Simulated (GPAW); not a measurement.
Write an ASE script for GPAW 26.7.0 that does the following.

```
Task                           : equation of state
Functional                     : optB88-vdW
Potentials or basis            : GPAW PAW data sets (gpaw-data 1.2.1)
Cutoff                         : 600 eV
Basis                          : pw
k mesh                         : 8 × 8 × 8
Occupations                    : fermi-dirac, width 0.05 eV
Spin                           : no spin polarisation
Maxiter                        : 150
older calculator (legacy_gpaw) : yes
Eos scales                     : [0.94, 0.96, 0.98, 1.0, 1.02, 1.04, 1.06]
```

The structure of Ge lies in Ge.cif:

```cif
data_Ge
_cell_length_a 3.89984060
_cell_length_b 3.89984060
_cell_length_c 3.89984060
_cell_angle_alpha 97.37698365
_cell_angle_beta 97.37698365
_cell_angle_gamma 138.00520065
_space_group_name_H-M_alt 'P1'
_space_group_name_Hall 'P 1'
_space_group_IT_number 1
loop_
_space_group_symop_operation_xyz
'x,y,z'
loop_
_atom_site_label
_atom_site_type_symbol
_atom_site_symmetry_multiplicity
_atom_site_Wyckoff_symbol
_atom_site_fract_x
_atom_site_fract_y
_atom_site_fract_z
_atom_site_occupancy
Ge1 Ge 1 a 0.5000000000 0.5000000000 0.0000000000 1
Ge2 Ge 1 a 0.2500000000 0.7500000000 0.5000000000 1
```

This isn't the form of Ge at room conditions, which is diamond.

One way to write it, as run:

run.py

```python
from ase.eos import EquationOfState
from ase.io import Trajectory, read
from ase.units import GPa
from gpaw import GPAW, PW

atoms = read('Ge.cif')

traj = Trajectory('eos.traj', 'w')
volumes, energies = [], []
for x in [0.94, 0.96, 0.98, 1.0, 1.02, 1.04, 1.06]:
    a = atoms.copy()
    a.set_cell(atoms.cell * x**(1 / 3), scale_atoms=True)
    calc = GPAW(mode=PW(600),
                xc={'name': 'optB88-vdW', 'backend': 'libvdwxc'},
                kpts={'size': (8, 8, 8), 'gamma': True},
                occupations={'name': 'fermi-dirac', 'width': 0.05},
                nbands=11,
                convergence={'density': 1e-05, 'energy': 1e-05},
                maxiter=150,
                legacy_gpaw=True,
                txt=f'eos-{x:.2f}.txt')
    a.calc = calc
    energies.append(a.get_potential_energy(force_consistent=True))
    volumes.append(a.get_volume())
    calc.write(f'eos-{x:.2f}.gpw')
    traj.write(a)
    print(f'{x:.2f} {volumes[-1]:10.4f} A^3 {energies[-1]:14.6f} eV', flush=True)

v0, e0, B = EquationOfState(volumes, energies, eos='birchmurnaghan').fit()
print(f'V0 = {v0:.4f} A^3, E0 = {e0:.6f} eV, B0 = {B / GPa:.2f} GPa')
```

Potentials or basis: GPAW PAW data sets (gpaw-data 1.2.1), pw.

Run with:

```sh
$ OMP_NUM_THREADS=1 python run.py
```

It gave:

```
Equilibrium volume                        : 19.73 Å³/atom (rough: see the caveat)
Bulk modulus at fixed shape and positions : 63 GPa (rough)
```

Caveat: the minimum lies near or beyond the end of the volumes run; the cell was scaled at fixed shape and fractional positions, which overstates the stiffness of a crystal with free parameters, most of all of layers and chains; the PAW data sets were made with another functional, which shifts forces and pressure a little.

It took 120 s on 1 thread of Intel(R) Xeon(R) Platinum 8259CL CPU @ 2.50GHz (Skylake/Cascade Lake), on a shared host, peak memory 0.19 GiB.
